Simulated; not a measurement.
# TiSeS (P3m1): notebook

One crystal, TiSeS, is run at these levels: PBEsol; tasks: density of states, phonons, elastic constants.

Program: an electronic-structure code. These are calculated values, not measurements. Logs are shortened: lines on timing, memory, paths and dates and some standing lists are left out, and cuts for length are marked.

## 1. Starting point

It takes space group P3m1 (No. 156, trigonal). Conventional cell: a = 3.488 Å, b = 3.488 Å, c = 6.182 Å, α = 90.00°, β = 90.00°, γ = 120.00°. Around Se (site symmetry 3m) lie 3 Ti at 2.57 Å. Ti (site symmetry 3m) is surrounded by 3 S at 2.41 Å and 3 Se at 2.57 Å. S (site symmetry 3m) has 3 Ti at 2.41 Å as nearest neighbours.

The cell comes from a database or a generator and needn't be the stable form of this composition.

## 2. Density of states, PBEsol

Input file input.yaml:

```yaml
crystal:
  lattice:
    - [3.4882679803, 0.0, 0.0]
    - [-1.7441339901, 3.0209286861, 0.0]
    - [0.0, 0.0, 6.18189375]
  atoms:
    - { symbol: Se, position: [0.6666666667, 0.3333333333, 0.24321068] }
    - { symbol: Ti, position: [0.3333333333, 0.6666666667, 0.9859768] }
    - { symbol: S, position: [0.0, 0.0, 0.77081351] }
kpoints:
  mp_grid: { grid: [9, 9, 5] }
scf:
  occupations: { method: fermi_dirac, width: 0.05 }
hamiltonian:
  xc: pbesol
  pseudopotentials: { kind: all_electron, datasets: crystal }
output:
  forces: true
  stress: true
  eigenvalues: true
  dos: { projected: false, de: 0.1, e_range: [-20, 6] }
  elf: true
  volumetric_format: npy
```

Potentials or basis: all-electron PAW datasets made for the crystal.

Launch:

```console
dft run input.yaml --threads 2 --pin off --max-ram 8192MiB --backend cpu --events-out ev --progress --plain --runs-dir out
```

The program printed:

```text
Warning: RAYON_NUM_THREADS=2 ignored (pool sized by the plan → 2); use --threads N
hamiltonian.pseudopotentials.datasets: crystal makes datasets for this crystal and solves the spheres of its atoms anew in each pass: cutoff 320.0 eV, the density's 1280.0 eV; for an error of 0.50 meV an atom under PBE, 1.5 meV for the cell; an energy difference from a run of another recipe may be off by several times the error for the cell, under r2SCAN by more, where some 0.1 meV an atom stays at smaller errors; S in spheres of 1.222 Å, 6 of its electrons in bands; Ti in spheres of 1.185 Å, 12 of its electrons in bands; Se in spheres of 1.376 Å, 16 of its electrons in bands
Engine: dft, aarch64-unknown-linux-gnu
Pseudopotentials: kind: all_electron
Pseudopotential: Se, paw, valence charge 16, recommended cutoff 320 eV (normal), crystal/all_electron/pbesol/scalar/gaussian/Se, Koelling and Harmon's equation, gaussian nucleus
Pseudopotential: Ti, paw, valence charge 12, recommended cutoff 320 eV (normal), crystal/all_electron/pbesol/scalar/gaussian/Ti, Koelling and Harmon's equation, gaussian nucleus
Pseudopotential: S, paw, valence charge 6, recommended cutoff 320 eV (normal), crystal/all_electron/pbesol/scalar/gaussian/S, Koelling and Harmon's equation, gaussian nucleus
Functional definition: PBEsol
  exchange = pbesol_x
  correlation = pbesol_c
Crystal: 3 atoms, lattice volume = 65.144 Å³
Basis set: ecut = 320 eV, 859 PW (Γ), exchange–correlation on 48×48×80 points (8 copies of the dense FFT grid, shifted against one another)
Bands: 21, of which v1, the nominal top of the filled ones, is band 17 counted from 1 (16 counted from 0)
Symmetry: 6 space group operations
Space group: P3m1 (ITA 156), of the structure as read, at distance tolerance 4.0e-5 Å
k-points: 50 of 405 (time reversal used)
Non-local potential: Se, projectors of the file, l = 0: 1, l = 1: 1, l = 2: 3
Non-local potential: Ti, projectors of the file, l = 0: 2, l = 1: 2, l = 2: 2
Non-local potential: S, projectors of the file, l = 0: 1, l = 1: 1, l = 2: 2
PAW form: soft (Blöchl's): semilocal exchange-correlation on the pseudo side does not see the compensation charge
PAW one-centre angular grid: Se, 590 points (default); XC on its mesh's 1903 points in the sphere
PAW one-centre angular grid: Ti, 590 points (default); XC on its mesh's 1901 points in the sphere
PAW one-centre angular grid: S, 110 points (default); XC on its mesh's 1949 points in the sphere
Initial density: superposition of atomic densities (neutral atoms: chi_scale 0, normalization atom)
Initial wavefunctions: pseudopotential atomic-orbital guess
Functional: x = pbesol(κ = 0.804, μ = 0.12345679012345678), c = pbesol(β = 0.046)
iter 1 solved again at ethr=9.16e-3 eV; its pass at ethr=1.00e-1 eV (dr2=3.11e0 eV) is discarded
SCF iter   1: F=—  HF=-100138.268824 eV  |F-HF|=—  |Δ(HF+E_count)|=         —  Δρ=6.16e-2  dr2=3.02e0  ethr=9.16e-3  ⟨swp⟩=2.7  Hψ=5212  notcnv=0
preconditioner: auto → Resta (q_TF=auto, 2.448 Å⁻¹)  ε∞=6.9  [insulator: Δε(μ)=0.276 eV  Ē_g=7.581 eV  σ=0.050 eV  W_gap=0.88  n_scr=22 (ndim 8)  ℏωp=18.4 eV  f_vac=0.022  D(μ)=0.08/eV (n_scr^D=0)  ε∞_Penn≈6.9]
SCF iter   2: F=—  HF=-100137.827709 eV  |F-HF|=—  |Δ(HF+E_count)|=   4.41e-1  Δρ=3.23e-2  dr2=1.63e0  ethr=8.88e-3  ⟨swp⟩=4.0  Hψ=2629  notcnv=0  defer=1
preconditioner: auto → LDOS  [metal: Δε(μ)=0.060 eV  Ē_g=6.624 eV  σ=0.050 eV  W_gap=0.29  n_scr=22 (ndim 8)  ℏωp=18.4 eV  f_vac=0.025  D(μ)=0.74/eV (n_scr^D=2)  β→1.0]
SCF iter   3: F=—  HF=-100137.761602 eV  |F-HF|=—  |Δ(HF+E_count)|=   6.61e-2  Δρ=2.21e-2  dr2=1.02e0  ethr=4.80e-3  ⟨swp⟩=4.0  Hψ=2731  notcnv=0  defer=2
SCF iter   4: F=—  HF=-100137.626095 eV  |F-HF|=—  |Δ(HF+E_count)|=   1.36e-1  Δρ=8.43e-3  dr2=1.05e-1  ethr=2.99e-3  ⟨swp⟩=2.7  Hψ=2150  notcnv=0  defer=1
iter 5 solved again at ethr=8.08e-6 eV; its pass at ethr=3.10e-4 eV (dr2=2.75e-3 eV) is discarded
SCF iter   5: F=—  HF=-100137.627744 eV  |F-HF|=—  |Δ(HF+E_count)|=   1.65e-3  Δρ=1.81e-3  dr2=3.00e-3  ethr=8.08e-6  ⟨swp⟩=3.0  Hψ=5431  notcnv=0  defer=1
SCF iter   6: F=—  HF=-100137.627727 eV  |F-HF|=—  |Δ(HF+E_count)|=   1.72e-5  Δρ=9.54e-4  dr2=1.05e-3  ethr=8.08e-6  ⟨swp⟩=3.1  Hψ=2003  notcnv=0  defer=1
SCF iter   7: F=—  HF=-100137.627681 eV  |F-HF|=—  |Δ(HF+E_count)|=   4.58e-5  Δρ=4.48e-4  dr2=2.30e-4  ethr=3.08e-6  ⟨swp⟩=3.1  Hψ=2044  notcnv=0  defer=1
SCF iter   8: F=—  HF=-100137.627670 eV  |F-HF|=—  |Δ(HF+E_count)|=   1.10e-5  Δρ=9.36e-5  dr2=1.38e-5  ethr=6.77e-7  ⟨swp⟩=3.8  Hψ=2208  notcnv=0  defer=1
SCF iter   9: F=—  HF=-100137.627673 eV  |F-HF|=—  |Δ(HF+E_count)|=   3.32e-6  Δρ=9.42e-5  dr2=9.78e-6  ethr=4.07e-8  ⟨swp⟩=4.1  Hψ=2448  notcnv=0
SCF iter  10: F=—  HF=-100137.627672 eV  |F-HF|=—  |Δ(HF+E_count)|=   1.18e-6  Δρ=2.58e-5  dr2=7.26e-7  ethr=2.88e-8  ⟨swp⟩=3.1  Hψ=1986  notcnv=0
SCF iter  11: F=—  HF=-100137.627672 eV  |F-HF|=—  |Δ(HF+E_count)|=   1.92e-7  Δρ=1.34e-5  dr2=2.18e-7  ethr=2.13e-9  ⟨swp⟩=4.2  Hψ=2475  notcnv=0
SCF iter  12: F=-100137.627672 eV  HF=-100137.627672 eV  |F-HF|=3.40e-8  |Δ(HF+E_count)|=   1.79e-8  Δρ=5.09e-6  dr2=3.83e-8  ethr=6.41e-10  ⟨swp⟩=2.3  Hψ=1947  notcnv=0
SCF 1 converged in 12 iterations: F = -100137.627671 eV  dr2 = 3.83e-8
  Residual-converged pass: ⟨swp⟩=4.3  Hψ=3181  notcnv=0  max |occ|·‖R‖ = 6.4e-6 eV (tolerance 6.5e-6 eV)  dr2=2.90e-8  dr2_onsite=6.41e-9  max |Δocc| = 2.9e-9
SCF converged after 12 iterations
Free energy (F): -100137.627671 eV
Harris-Foulkes:  -100137.627671 eV  (|F-HF|=3.40e-8)
Internal energy: -100137.622793 eV  (E = F + TS)
E sigma→0 (E₀):  -100137.625232 eV
Entropy (-TS):   -0.004879 eV (-1.626 meV/atom)
Past the cutoff: the bands carry plane waves up to 1.75 times it, of which those up to 1.5 times it add -0.000439 eV an atom, each by itself; the spheres take 0.000297 eV an atom off the energy for waves past 1.75 times it
By the cutoff:   a pressure is off by up to 0.007 GPa (1.2 times the spheres' own share and the shells' term, over an atom's volume, and 0.004 GPa: a bound that held against runs at twice the plane waves)
Past the cutoffs: a stress includes 0.0019 GPa for waves and charges beyond them, in addition to the slope of what the spheres take
In the spheres:  the bands' charges fall short by 9.2e-8 e at most (sound up to 1e-3)
Fermi energy:    8.455536 eV
--- Per-component energies (eV) ---
  E_band       = -585.967299
  E_kinetic    = 409.981691
  E_local      = -3264.564247  (includes V_loc(G=0)·N_el)
  E_nonlocal   = -1511.445793
  E_hartree    = 1578.009212
  E_xc         = -210.110319
  E_vxc        = -274.057766  (∫ρ·V_xc dr)
  E_paw        = -103488.718984  (= ΣΔE_a)
  E_vpaw       = -8125.862025  (= ΣTr[D̂ρ^β])
  E_ewald      = -2674.736048
  E_smearing   = -0.004879  (= −TS)
  E_closure    = 9023.961695  (closes the sum)
  Σ components = -100137.627671   (vs F -100137.627671, Δ=0.00e0)
  The terms above E_closure are by the made datasets' own strengths, without shells solved beside the bands.
--- Forces (eV/Å), atoms counted from 1 ---
  atom   1  Se    -0.00000000     0.00000000     0.03367725
  atom   2  Ti    -0.00000000    -0.00000000    -0.15324534
  atom   3  S      0.00000000    -0.00000000     0.11963904
  max |Σ_I F_I| component: 7.09e-5 eV/Å
--- Stress (GPa, compression-positive) ---
       -3.562547       0.000000      -0.000000
        0.000000      -3.562547      -0.000000
       -0.000000      -0.000000      -1.145924
  P = ⅓ Tr σ = -2.7570 GPa (-27.570 kbar)
--- Band table (eV; the first three rows and the last of 50) ---
  k-point 0: bands = ["-48.9572", "-38.7589", "-38.7589", "-38.7329", "-38.7329", "-38.7204", "-25.2924", "-25.2700", "-25.2700", "-5.3363", "-3.9705", "3.3125", "5.6820", "5.6820", "7.9868", "8.7733", "8.7733", "8.8491", "8.8491", "9.3382"]
  k-point 1: bands = ["-48.9572", "-38.7589", "-38.7589", "-38.7329", "-38.7329", "-38.7204", "-25.2924", "-25.2700", "-25.2700", "-5.2807", "-4.0650", "3.5831", "5.6884", "5.6884", "7.3536", "8.7413", "8.7413", "8.8469", "8.8469", "9.5519"]
  k-point 2: bands = ["-48.9572", "-38.7589", "-38.7589", "-38.7329", "-38.7329", "-38.7204", "-25.2924", "-25.2700", "-25.2700", "-5.1702", "-4.2362", "4.1842", "5.6987", "5.6987", "6.3730", "8.6919", "8.6919", "8.8421", "8.8421", "9.7184"]
  k-point 49: bands = ["-48.9471", "-38.7576", "-38.7576", "-38.7335", "-38.7331", "-38.7193", "-25.3452", "-25.3416", "-25.2675", "-3.6462", "-3.5601", "4.0732", "4.2686", "4.4386", "5.5617", "6.1876", "6.2246", "9.4596", "9.7547", "9.8634"]
```

It took 16 s on 2 threads of Arm Neoverse V2, shared host; peak memory 0.78 GiB.

Results:

```
Free energy            : -100137.6277 eV
Pressure               : -2.8 GPa
Largest force          : 0.153 eV/Å
Band gap on the k mesh : none (metal or under the smearing width)
```

Forces on the atoms (eV/Å):
```
Se   0.000  0.000  0.034
Ti   0.000  0.000 -0.153
S    0.000  0.000  0.120
```

Levels at points of the mesh, in eV from the Fermi level:
```csv
k point,band 15,band 16,band 17,band 18,band 19,band 20
"(0.00, 0.00, 0.00)",-0.47,0.32,0.32,0.39,0.39,0.88
```

States per cell in windows of 0.5 eV (zero at the Fermi level; states under -8 eV left out):
```tsv
from (eV)	total
-8.0	0.00
-7.5	0.00
-7.0	0.00
-6.5	0.00
-6.0	0.00
-5.5	0.27
-5.0	1.02
-4.5	1.77
-4.0	0.84
-3.5	1.30
-3.0	2.48
-2.5	1.10
-2.0	1.45
-1.5	1.16
-1.0	0.46
-0.5	0.15
0.0	1.00
0.5	1.13
1.0	2.30
1.5	1.57
2.0	0.00
2.5	1.45
3.0	0.55
3.5	0.00
4.0	0.00
4.5	0.00
```

Caveat: the program warned that the printed levels may be off, so bands, gaps and densities of states are rough; this functional lacks dispersion, which binds the layers, so the pressure and a relaxed spacing across them are unreliable; the density of states is complete only up to the lowest level of the last band computed.

## 3. Phonons, PBEsol

input.yaml: that of step 2 with these lines changed.

```diff
@@ -15,9 +15,6 @@
   xc: pbesol
-  pseudopotentials: { kind: all_electron, datasets: crystal }
-output:
-  forces: true
-  stress: true
-  eigenvalues: true
-  dos: { projected: false, de: 0.1, e_range: [-20, 6] }
-  elf: true
-  volumetric_format: npy
+  pseudopotentials: { kind: all_electron, lapw: { basis_error: 0.002 } }
+output: {}
+phonons:
+  method: fd
+  supercell: [1, 1, 1]
```

Potentials or basis: all-electron LAPW, scalar-relativistic.

Launch:

```console
dft run input.yaml --threads 2 --pin off --max-ram 8192MiB --backend cpu --events-out ev --progress --plain --runs-dir out
```

The program printed:

```text
Warning: RAYON_NUM_THREADS=2 ignored (pool sized by the plan → 2); use --threads N
LAPW: plane waves up to 8.300 Å⁻¹, error target 2.0e-3 eV per atom; small_component_spin mean_spin; S in spheres of 1.094 Å, 14 of its electrons in bands, Dirac shells []; Ti in spheres of 1.247 Å, 12 of its electrons in bands, Dirac shells []; Se in spheres of 1.242 Å, 24 of its electrons in bands, Dirac shells [] (how accurate: hamiltonian.pseudopotentials.lapw.basis_error, Limitations)
[... 2 set-up lines as earlier in the session ...]
Pseudopotential: Se, LAPW, valence charge 24, lapw/all_electron/scalar/gaussian/Se, Koelling and Harmon's equation, gaussian nucleus
Pseudopotential: Ti, LAPW, valence charge 12, lapw/all_electron/scalar/gaussian/Ti, Koelling and Harmon's equation, gaussian nucleus
Pseudopotential: S, LAPW, valence charge 14, lapw/all_electron/scalar/gaussian/S, Koelling and Harmon's equation, gaussian nucleus
[... 126 lines left out ...]
  k-point 49: bands = ["-198.6394", "-196.4613", "-141.5152", "-141.5152", "-141.5123", "-138.3171", "-138.3171", "-138.2784", "-48.9474", "-38.7578", "-38.7578", "-38.7327", "-38.7323", "-38.7182", "-25.3455", "-25.3420", "-25.2677", "-3.6464", "-3.5601", "4.0731", "4.2686", "4.4386", "5.5616", "6.1877", "6.2248", "9.4595", "9.7546", "9.8633", "11.5227", "11.9543"]
--- Phonons: 6 displaced members + reference (amplitude 0.01 Å, Σ member SCF iterations 42) ---
  symmetry images taken by strict's conditions (phonons.symmetry_images: auto; settled by no image being taken that strict refuses)
  ASR residual: 1.661e-3 → 0.000e0 eV/Å²; symmetrization residual: 1.790e-3 eV/Å²
  largest component of a force at the reference: 1.5e-1 eV/Å
  ASR residual per site (eV/Å²): 1.66e-3 5.78e-4 1.39e-3
  Γ frequencies (cm⁻¹): 0.00 0.00 0.00 142.19 142.19 225.46 225.46 242.60 339.29
  density of states and harmonic sums: on the 20×20×10 q-mesh, interpolated from the force constants of a 1×1×1 supercell (no non-analytic term)
  largest difference from the sums on the solved wave vectors: F 5.41e-1 eV, S 7.99e-4 and C_V 2.58e-4 eV/K
  zero-point energy: 0.096350 eV/cell   skipped modes (ω ≤ 0): 18, of them read as no rigid motion or as one in doubt: 15 (6.750e-3 modes/cell left out, lowest 0.00 cm⁻¹)   left out of the sums: 8.33e-4 of the cell's modes: C_V's classical limit lies that fraction below 3 k_B per atom; for a crystal, a wire or a layer, F and S can be off by more, and a phonons.interpolated_qmesh denser along its periods is the remedy for the sampling
```

phdos.tsv:

```text
# omega_inv_cm	omega_thz	g_bin_mean(omega)[modes/inv_cm]
# format = dft-phdos/2
# interpolated_qmesh = 20 20 10
# force_constants_supercell = 1 1 1
# lo_to_splitting: not included (the non-analytic LO-TO correction is not applied to the interpolated dynamical matrix; polar crystals: no LO-TO splitting at GAMMA, and LO and other optical branches, acoustic branches and sound speeds, and with them the density of states and the thermodynamics, can be off between the wave vectors that the force constants were sampled on, most near GAMMA; a larger extent of the force constants narrows that region and is not shown to mend the acoustic slopes)
# g_bin_mean(omega): the modes in a bin one row spacing wide, centred on omega, divided by that spacing. A flat band (one whose frequency is the same at every q-point) is counted whole in the row whose bin holds it (on the edge of two bins, in the lower row). The modes of the run's own cell are the sum of g_bin_mean times the row spacing in inv_cm (a plain sum, not the trapezoid rule); for a one-atom cell on a GAMMA-only q-mesh every row is zero, so that sum is 0, not 3
0.000000	0.000000	1.408949e-5
0.678571	0.020343	1.127159e-4
1.357141	0.040686	2.254318e-4
2.035712	0.061029	3.381478e-4
2.714283	0.081372	4.508637e-4
3.392853	0.101715	5.635796e-4
[... 493 lines left out ...]
338.606773	10.151176	1.334891e-2
339.285343	10.171519	2.451281e-3
```

It took 3.5 min on 2 threads of Arm Neoverse V2, shared host; peak memory 0.61 GiB.

Results:

* Free energy: -100137.6262 eV
* Largest force: 0.153 eV/Å
* Band gap on the k mesh: none (metal or under the smearing width)
* Highest phonon frequency at Γ: 339 cm⁻¹

Forces on the atoms (eV/Å):
```
Se   0.000  0.000  0.033
Ti   0.000  0.000 -0.153
S    0.000  0.000  0.120
```

Phonon frequencies in cm⁻¹ (negative: imaginary):
| q point | frequencies |
| --- | --- |
| (0.000, 0.000, 0.000) | 0 0 0 142 142 225 225 243 339 |

Caveat: a metal's response needs a denser mesh; this functional lacks dispersion, which binds the layers, so the pressure and a relaxed spacing across them are unreliable.

## 4. Elastic constants, PBEsol

input.yaml: that of step 3 with these lines changed.

```diff
@@ -10,3 +10,3 @@
 kpoints:
-  mp_grid: { grid: [9, 9, 5] }
+  mp_grid: { grid: [7, 7, 4] }
 scf:
@@ -16,5 +16,7 @@
   pseudopotentials: { kind: all_electron, lapw: { basis_error: 0.002 } }
-output: {}
-phonons:
-  method: fd
-  supercell: [1, 1, 1]
+output:
+  forces: true
+  stress: true
+elastic:
+  mode: clamped_ion
+  stencil: two_point
```

Launch:

```console
dft run input.yaml --threads 2 --pin off --max-ram 8192MiB --backend cpu --events-out ev --progress --plain --runs-dir out
```

Run time: 1.9 min. Hardware: 2 threads of Arm Neoverse V2, shared host; peak memory 0.45 GiB.

Results (log left out):

- Free energy: -100137.6207 eV
- Pressure: -2.8 GPa
- Largest force: 0.163 eV/Å
- Band gap on the k mesh: none (metal or under the smearing width)
- Voigt bulk modulus: 78 GPa

Forces in eV/Å, atoms in the order of the input:
```
Se   0.000  0.000  0.062
Ti   0.000  0.000 -0.163
S    0.000  0.000  0.101
```

Stress tensor (GPa, compression positive):
```
-3.71  0.00  0.00
 0.00 -3.71  0.00
 0.00  0.00 -0.95
```

Levels at points of the mesh, in eV from the Fermi level:
```csv
k point,band 23,band 24,band 25,band 26,band 27,band 28
"(0.00, 0.00, 0.00)",-0.50,0.29,0.29,0.37,0.37,0.86
"(0.00, 0.00, -0.50)",-2.31,0.20,0.20,0.37,0.37,1.26
```

Elastic tensor in Voigt notation (GPa, ions clamped, in the Cartesian axes of the cell as first typed):
```
143  40  53 -17   0   0
 40 143  53  17   0   0
 56  56 120   0   0   0
-17  17   0  63   0   0
  0   0   0   0  63 -17
  0   0   0   0 -17  51
```

Caveat: the k mesh is thin for a metal, which can move the energy by tens of meV per atom; a metal's response needs a denser mesh; elastic constants of metals need much finer meshes, so these are rough; this functional lacks dispersion, which binds the layers, so the pressure and a relaxed spacing across them are unreliable.

## 5. Summary

```tsv
task	potentials or basis	k mesh	cutoff (eV)	basis error allowed	gap on the mesh (eV)	pressure (GPa)	largest force (eV/Å)
density of states	all-electron PAW datasets made for the crystal	9 × 9 × 5	320	-	none	-2.8	0.15
phonons	all-electron LAPW, scalar-relativistic	9 × 9 × 5	262	0.002 eV/atom	none	-	0.15
elastic constants	all-electron LAPW, scalar-relativistic	7 × 7 × 4	262	0.002 eV/atom	none	-2.8	0.16
```

Alike in all rows: level PBEsol; no spin polarisation; cell as given; smearing fermi-dirac 0.05 eV.

Caveats: this functional lacks dispersion, which binds the layers, so the pressure and a relaxed spacing across them are unreliable; a metal's response needs a denser mesh (some runs); the program warned that the printed levels may be off, so bands, gaps and densities of states are rough (some runs); the density of states is complete only up to the lowest level of the last band computed (some runs); the k mesh is thin for a metal, which can move the energy by tens of meV per atom (some runs); elastic constants of metals need much finer meshes, so these are rough (some runs).

Compare energies only between runs with the same functional and basis.
